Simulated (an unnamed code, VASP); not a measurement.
**HBr: VASP beside the unnamed code**

The input INCAR:

```
SYSTEM = HBr
  ALGO = Fast
  EDIFF = 1E-7
  ENCUT = 520
  GGA = PS
  ISIF = 2
  ISMEAR = 0
  LASPH = .TRUE.
  LCHARG = .FALSE.
  LREAL = .FALSE.
  LWAVE = .FALSE.
  NBANDS = 16
  NELM = 100
  PREC = Accurate
  SIGMA = 0.05
```

Contents of KPOINTS:

```
k-points
0
G
  6 6 4
  0 0 0
```

Contents of POSCAR:

```
HBr
1.0
    3.0600000000     -2.7200000000      0.0000000000
    3.0600000000      2.7200000000      0.0000000000
    0.0000000000      0.0000000000      5.6140000000
H Br
2 2
Direct
    0.9250000000      0.0750000000      0.8210000000
    0.0750000000      0.9250000000      0.3210000000
    0.7500000000      0.2500000000      0.0801567510
    0.2500000000      0.7500000000      0.5000000000
```

Input for the unnamed code:

```yaml
crystal:
  lattice:
    - [3.06, -2.72, 0.0]
    - [3.06, 2.72, 0.0]
    - [0.0, 0.0, 5.614]
  atoms:
    - { symbol: H, position: [0.925, 0.075, 0.821] }
    - { symbol: H, position: [0.075, 0.925, 0.321] }
    - { symbol: Br, position: [0.75, 0.25, 0.080156751] }
    - { symbol: Br, position: [0.25, 0.75, 0.5] }
basis:
  ecutwfc: 420
kpoints:
  mp_grid: { grid: [6, 6, 4] }
hamiltonian:
  xc: pbesol
scf:
  occupations: { method: gaussian, width: 0.05 }
output:
  forces: true
  stress: true
  eigenvalues: true
```

Alike in both runs: task single point; functional PBEsol; k mesh 6 × 6 × 4; occupations gaussian, width 0.05 eV; no spin polarisation.

|  | VASP | unnamed code |
| --- | --- | --- |
| version | VASP 6.6.1 | unnamed code |
| potentials or method | VASP PAW PBE potentials, release 64 (H, Br) | scalar-relativistic, plane waves, PAW |
| plane-wave cutoff (eV) | 520 | 420 |
| valence electrons in the cell | 16 | 16 |

The unnamed code gave:

| Item | Value |
| --- | --- |
| gap on the k mesh at the Fermi level (eV) | 3.16 |
| least direct gap on the mesh (eV) | 3.16 |
| pressure (GPa) | -1.4 |
| largest component of the traceless stress (GPa) | 7.70 |
| rms of the force components (eV/Å) | 1.464 |

Estimate VASP's values.

gap on the k mesh at the Fermi level (eV): 3.16; least direct gap on the mesh (eV): 3.16; pressure (GPa): -1.4; largest component of the traceless stress (GPa): 7.73; rms of the force components (eV/Å): 1.470.

Atom by atom the forces differ by 0.012 eV/Å (rms over components).

Caveats: the PAW data sets were made with another functional, which shifts forces and pressure a little (VASP). A k mesh can miss the band edges.

How long it took:

- unnamed code: 4.8 s of wall time on 1 thread (processor not recorded), started by `dft run input.yaml --threads 1 --pin off --max-ram 1228MiB --backend cpu --events-out ev --progress --plain --runs-dir out`.

Each time is that of a single run on a shared host, so it is rough. A run may also have computed things that aren't shown. The unnamed code was a development build. These times show the scale of the cost.
